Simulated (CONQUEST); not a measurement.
# SnP (Fm-3m) in CONQUEST: a series of runs

Aim: see how the results for SnP move with the level of theory and the settings. Levels: OLYP, revPBE, LDA, LDA-PZ. Tasks: band structure, equation of state.

Everything below comes from runs of CONQUEST 1.3. Logs are shortened: lines on timing, memory, paths and dates and some standing lists are left out, and cuts for length are marked.

### 1 Starting point

Symmetry: Fm-3m, No. 225, cubic system. Conventional cell: a = 5.559 Å, b = 5.559 Å, c = 5.559 Å, α = 90.00°, β = 90.00°, γ = 90.00°. Around Sn (site symmetry m-3m) lie 6 P at 2.78 Å. P (site symmetry m-3m) has 6 Sn at 2.78 Å as nearest neighbours.

The cell comes from a database or a generator and needn't be the stable form of this composition.

### 2 Band structure, OLYP, collinear spin, antiferromagnetic start (atoms moved at random, drawn with an rms of 0.1 Å)

Input file Conquest_input:

```
IO.Title SnP
IO.Coordinates coords.dat
IO.FractionalAtomicCoords F
IO.Iprint 2
IO.Iprint_init 1
General.NumberOfSpecies 3
General.PseudopotentialType hamann
General.DistanceUnits A
General.FunctionalType -110131
General.DifferentFunctional T
AtomMove.TypeOfRun static
AtomMove.FullStress T
Grid.GridCutoff 80
DM.SolutionMethod diagon
Diag.MPMesh F
Diag.kT 0.00367493
minE.SCTolerance 1e-6
SC.MaxIters 100
Spin.SpinPolarised T
Spin.FixSpin F
SC.LinearMixingFactor 0.3
SC.MaxPulay 8
General.NeutralAtomProjector T
minE.SelfConsistent F
General.LoadRho T
Diag.KspaceLines T
Diag.NumKptLines 9
Diag.NumKpts 6
IO.writeDOS T
%block ChemicalSpeciesLabel
1 118.710 Sn_1
2 118.710 Sn_2
3 30.970 P
%endblock
%block Sn_1
Atom.SpinNeUp 7.2500
Atom.SpinNeDn 6.7500
%endblock
%block Sn_2
Atom.SpinNeUp 6.7500
Atom.SpinNeDn 7.2500
%endblock
%block P
Atom.SpinNeUp 2.5000
Atom.SpinNeDn 2.5000
%endblock
%block Diag.KpointLines
0.000000 0.000000 0.000000
0.000000 0.500000 0.000000
0.000000 0.500000 0.000000
0.500000 0.500000 0.000000
0.500000 0.500000 0.000000
0.000000 0.000000 0.000000
0.000000 0.000000 0.000000
0.000000 0.000000 0.500000
0.000000 0.000000 0.500000
0.000000 0.500000 0.500000
0.000000 0.500000 0.500000
0.500000 0.500000 0.500000
0.500000 0.500000 0.500000
0.000000 0.000000 0.500000
0.000000 0.500000 0.000000
0.000000 0.500000 0.500000
0.500000 0.500000 0.000000
0.500000 0.500000 0.500000
%endblock
```

Input file coords.dat:

```
    3.9305751570     0.0000000000     0.0000000000
    0.0000000000     3.9305751570     0.0000000000
    0.0000000000     0.0000000000     5.5586726950
4
  0.0789279144   3.8900096561   2.7402783338 1 T T T
  2.0442154929   1.9247220776   5.5196146813 2 T T T
  0.0125935628   3.9174391748   5.5361267185 3 T T T
  1.9778811413   1.9521515963   2.7567903710 3 T T T
```

Input file Conquest_input (of the self-consistent run):

```
IO.Title SnP
IO.Coordinates coords.dat
IO.FractionalAtomicCoords F
IO.Iprint 2
IO.Iprint_init 1
General.NumberOfSpecies 3
General.PseudopotentialType hamann
General.DistanceUnits A
General.FunctionalType -110131
General.DifferentFunctional T
AtomMove.TypeOfRun static
AtomMove.FullStress T
Grid.GridCutoff 80
DM.SolutionMethod diagon
Diag.MPMesh T
Diag.GammaCentred T
Diag.MPMeshX 7
Diag.MPMeshY 7
Diag.MPMeshZ 5
Diag.kT 0.00367493
minE.SCTolerance 1e-6
SC.MaxIters 100
IO.AtomChargeOutput T
Spin.SpinPolarised T
Spin.FixSpin F
SC.LinearMixingFactor 0.3
SC.MaxPulay 8
General.NeutralAtomProjector T
IO.DumpChargeDensity T
%block ChemicalSpeciesLabel
1 118.710 Sn_1
2 118.710 Sn_2
3 30.970 P
%endblock
%block Sn_1
Atom.SpinNeUp 7.2500
Atom.SpinNeDn 6.7500
%endblock
%block Sn_2
Atom.SpinNeUp 6.7500
Atom.SpinNeDn 7.2500
%endblock
%block P
Atom.SpinNeUp 2.5000
Atom.SpinNeDn 2.5000
%endblock
```

Potentials or basis: PseudoDojo NC PBE, SZ, grid cutoff 80 Ha.

On the command line:

```sh
$ Conquest   # self-consistent run
$ Conquest   # the run along the path, in the same folder
```

Log:

```text
Simulation cell dimensions:     3.9306 A  x     3.9306 A  x     5.5587 A

      Atomic coordinates (A )
         Atom         X         Y         Z  Species
            1    0.1492    7.3511    5.1784        1
            2    3.8630    3.6372   10.4306        2
            3    0.0238    7.4029   10.4618        3
            4    3.7377    3.6890    5.2096        3
    Using
        This calculation includes non-local pseudopotentials,
         with a maximum core radius of      7.58370955

    Job title: SnP
    Job to be run: static calculation

    Ground state search:
      Support functions represented with PAO basis
      1:1 PAO to SF mapping
      Spin-polarised electrons; population difference free
      Solving for the K matrix using diagonalisation
      Using Fermi-Dirac smearing

    Integration grid size:     32 x   32 x   48

    Integration grid spacing:  0.123 A  x 0.123 A  x 0.116 A

    Number of species:  3
    --------------------------------------------------------
    |   #  mass (au)  Charge (e)  SF Rad (A )  NSF  Label  |
    --------------------------------------------------------
    |   1    118.710      14.000        4.176    9  Sn_1   |
    |   2    118.710      14.000        4.176    9  Sn_2   |
    |   3     30.970       5.000        3.685    4  P      |
    --------------------------------------------------------

    LibXC version:  6. 2. 2
    Using the GGA functional Handy & Cohen OPTX 01
    Using the GGA functional Lee, Yang & Parr

           radial cut-off to be used is taken to be max PAO cut-off radius for this species:    7.583710

           greatest ang. mom. for making density from PAOs:  2

           radial cut-off to be used is taken to be max PAO cut-off radius for this species:    7.583710

           greatest ang. mom. for making density from PAOs:  2

           radial cut-off to be used is taken to be max PAO cut-off radius for this species:    6.725484

           greatest ang. mom. for making density from PAOs:  1
    Minimum blocs/proc is      768. Maximum blocs/proc is      768
    set_atom_dens: In set_atomic_density, electrons (spin=1):      19.000000000000
    set_atom_dens: In set_atomic_density, electrons (spin=2):      19.000000000000
 matrix_size & matrix_size_padH =           26          26

    Screened ion int: energy:    -127.980315991216 Ha

          Harris-Foulkes Energy            :      -171.989583755482357 Ha
          GroundState Energy (E-(1/2)TS)   :      -171.990069764673876 Ha
          Free Energy (E-TS)               :      -171.990555773865395 Ha
          DFT Total Energy                 :      -171.981088388004082 Ha
          Total number of electrons        :        38.000035651345542
          Number of electrons spin up      :        19.000017825672820
          Number of electrons spin down    :        19.000017825672721
          Spin polarisation (NeUP - NeDN)  :         0.000000000000099
      | Number of electrons (u/d)=        19.000018       19.000018
      |* band energy as 2Tr[K.H] =       -25.752374290229682 Ha
      |  screened ion-ion energy =      -127.980315991215733 Ha
      |  Ha correction           =         0.587045820223016 Ha
      |  XC correction           =       -18.843939294259954 Ha
      | GS Energy as E-(1/2)TS   =      -171.990069764673876 Ha
      | Free Energy as E-TS      =      -171.990555773865395 Ha
      |* Harris-Foulkes energy   =      -171.989583755482357 Ha
      |* DFT total energy        =      -171.981088388004082 Ha
      |  estimated accuracy      =        -0.008495367478275 Ha
    get_E_and_F: Change in energy during last step of electronic optimisation:  0.00000E+00

    BIBLIOGRAPHY: Please consider citing the following references in the conquest.bib file

    CONQUEST:         Bowler2002pt, Miyazaki2004, Nakata2020
    Basis:            Bowler2019
    DM:               Bowler:2006xr
    Pseudopotentials: Hamann2013, Bowler2019
    XC references from LibXC:
      C. Lee, W. Yang, and R. G. Parr.,  Phys. Rev. B 37, 785 (1988)

    Warnings written to file Conquest_warnings; please check
```

Wall time 12 s (1 thread of Intel Xeon Platinum 8259CL at 2.50GHz (Skylake/Cascade Lake), shared host); peak memory 0.22 GiB.

Results:

```
Band gap along the path : none (metal or under the smearing width)
Net moment              : 0.00 μB per cell
```

Levels at the corners of the path, in eV from the Fermi level:
Spin up:
| point | band 15 | band 16 | band 17 | band 18 | band 19 | band 20 | band 21 | band 22 | band 23 | band 24 |
| --- | --- | --- | --- | --- | --- | --- | --- | --- | --- | --- |
| Γ | -4.17 | -4.14 | -1.96 | -1.93 | -1.92 | -1.90 | 5.69 | 5.70 | 5.75 | 7.35 |
| X | -4.63 | -4.63 | -1.63 | -1.63 | 0.50 | 0.50 | 2.61 | 2.61 | 3.67 | 3.67 |
| M | -5.50 | -5.43 | -4.16 | -4.16 | -4.16 | -4.15 | 7.35 | 7.43 | 7.45 | 7.48 |
| Γ | -4.17 | -4.14 | -1.96 | -1.93 | -1.92 | -1.90 | 5.69 | 5.70 | 5.75 | 7.35 |
| Z | -3.18 | -3.18 | -3.15 | -3.15 | -1.25 | -1.25 | 4.53 | 4.53 | 6.24 | 6.24 |
| R | -1.24 | -1.23 | -1.22 | -1.21 | 1.59 | 1.61 | 1.61 | 1.62 | 1.75 | 1.76 |
| A | -5.67 | -5.67 | -5.66 | -5.66 | 0.66 | 0.66 | 2.95 | 2.95 | 7.57 | 7.57 |
| Z | -3.18 | -3.18 | -3.15 | -3.15 | -1.25 | -1.25 | 4.53 | 4.53 | 6.24 | 6.24 |
| X | -4.63 | -4.63 | -1.63 | -1.63 | 0.50 | 0.50 | 2.61 | 2.61 | 3.67 | 3.67 |
| R | -1.24 | -1.23 | -1.22 | -1.21 | 1.59 | 1.61 | 1.61 | 1.62 | 1.75 | 1.76 |
| M | -5.50 | -5.43 | -4.16 | -4.16 | -4.16 | -4.15 | 7.35 | 7.43 | 7.45 | 7.48 |
| A | -5.67 | -5.67 | -5.66 | -5.66 | 0.66 | 0.66 | 2.95 | 2.95 | 7.57 | 7.57 |
Spin down:
```csv
point,band 17,band 18,band 19,band 20,band 21,band 22
Γ,-1.96,-1.93,-1.92,-1.90,5.69,5.70
X,-1.63,-1.63,0.50,0.50,2.61,2.61
M,-4.16,-4.16,-4.16,-4.15,7.35,7.43
Γ,-1.96,-1.93,-1.92,-1.90,5.69,5.70
Z,-3.15,-3.15,-1.25,-1.25,4.53,4.53
R,-1.22,-1.21,1.59,1.61,1.61,1.62
A,-5.66,-5.66,0.66,0.66,2.95,2.95
Z,-3.15,-3.15,-1.25,-1.25,4.53,4.53
X,-1.63,-1.63,0.50,0.50,2.61,2.61
R,-1.22,-1.21,1.59,1.61,1.61,1.62
M,-4.16,-4.16,-4.16,-4.15,7.35,7.43
A,-5.66,-5.66,0.66,0.66,2.95,2.95
```

Caveat: the log labels positions in bohr as Å; the atomic basis is small; the box holds several primitive cells, so bands are folded and the points are those of the box's own zone; spin-orbit coupling is left out, which moves the levels of the heavy elements; the basis of atomic orbitals isn't converged, which shifts pressures, moduli and gaps.

(Part 1 of 2 ends here.)
